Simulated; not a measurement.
A run of the program is set up as follows.

File input.yaml:

```yaml
crystal:
  lattice:
    - [5.0605222284, 0.0, 0.0]
    - [-2.5302611142, 4.3825408062, 0.0]
    - [0.0, 0.0, 5.54135331]
  atoms:
    - { symbol: Si, position: [0.5, 0.0, 0.0] }
    - { symbol: Si, position: [0.5, 0.5, 0.6666666667] }
    - { symbol: Si, position: [0.0, 0.5, 0.3333333333] }
    - { symbol: O, position: [0.20860537, 0.79139463, 0.1666666667] }
    - { symbol: O, position: [0.20860537, 0.41721074, 0.5] }
    - { symbol: O, position: [0.41721074, 0.20860537, 0.8333333333] }
    - { symbol: O, position: [0.79139463, 0.20860537, 0.1666666667] }
    - { symbol: O, position: [0.79139463, 0.58278926, 0.5] }
    - { symbol: O, position: [0.58278926, 0.79139463, 0.8333333333] }
hamiltonian:
  xc: blyp
  pseudopotentials: { kind: paw }
  dispersion: d3bj
kpoints:
  mp_grid: { grid: [6, 6, 5] }
scf:
  occupations: { method: fermi_dirac, width: 0.05 }
output:
  forces: true
  stress: true
  eigenvalues: true
relax:
  f_tol: 0.01
  max_steps: 40
  cell: { stress_tol: 0.05 }
```

Potentials or basis: built-in PAW.

The run is started by

```bash
$ dft run input.yaml --threads 4 --pin off --max-ram 11264MiB --backend cpu --events-out ev --progress --plain --runs-dir out
```

What does it give for the relaxed volume?

13.78 Å³/atom.

Estimate the relaxed cell.

a = 5.071 Å, b = 5.071 Å, c = 5.568 Å, α = 90.00°, β = 90.00°, γ = 120.00°.

Predict the band gap on the k mesh.

5.65 eV, indirect (least direct gap 5.82 eV).

Final structure:
```xyz
9
Lattice="5.0711 0.0000 0.0000 -2.5356 4.3917 0.0000 0.0000 0.0000 5.5678" Properties=species:S:1:pos:R:3 pbc="T T T"
Si    2.5356    0.0000    0.0000
Si    1.2678    2.1959    3.7119
Si   -1.2678    2.1959    1.8559
O    -0.9632    3.4839    0.9280
O     0.0000    1.8157    2.7839
O     1.5724    0.9078    4.6398
O     3.4987    0.9078    0.9280
O     2.5356    2.5761    2.7839
O     0.9632    3.4839    4.6398
```

Caveat: odd divisions of the mesh miss points on the zone boundary, where band edges often lie, so the gap on the mesh can be too wide; the plane-wave basis is chosen anew once the cell has moved, so the energies of steps on either side of that aren't comparable; the pressure holds a Pulay correction of +0.7 GPa for the finite cutoff; the PAW data sets come from PBE, with cores solved anew for the run's functional, which leaves a small shift of forces and pressure. A k mesh can miss the band edges.

Time and hardware: the BLYP+D3(BJ) cell relaxation behind this (9 atoms in its input) needed 11 s of wall time on 4 threads of Intel Xeon Platinum 8488C (Sapphire Rapids), with a peak memory of 0.5 GiB. The host was shared with other jobs. The program was a development build.
